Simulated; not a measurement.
Input of a run:

Contents of input.yaml:

```yaml
crystal:
  lattice:
    - [0.0, 3.182, 3.182]
    - [3.182, 0.0, 3.182]
    - [3.182, 3.182, 0.0]
  atoms:
    - { symbol: Pt, position: [0.0, 0.0, 0.0] }
    - { symbol: In, position: [0.75, 0.75, 0.75] }
    - { symbol: In, position: [0.25, 0.25, 0.25] }
hamiltonian:
  xc: pbe
  pseudopotentials: { kind: paw }
kpoints:
  mp_grid: { grid: [7, 7, 7] }
scf:
  occupations: { method: gaussian, width: 0.014 }
output:
  forces: true
  stress: true
  eigenvalues: true
```

Potentials or basis: built-in PAW.

Run with:

```console
$ dft run input.yaml --threads 2 --pin off --max-ram 5632MiB --backend cpu --events-out ev --progress --plain --runs-dir out
```

(1) Estimate the band gap on the k mesh.

(2) Predict the pressure.

Answers

(1) none (metal or under the smearing width).

(2) 5.6 GPa.
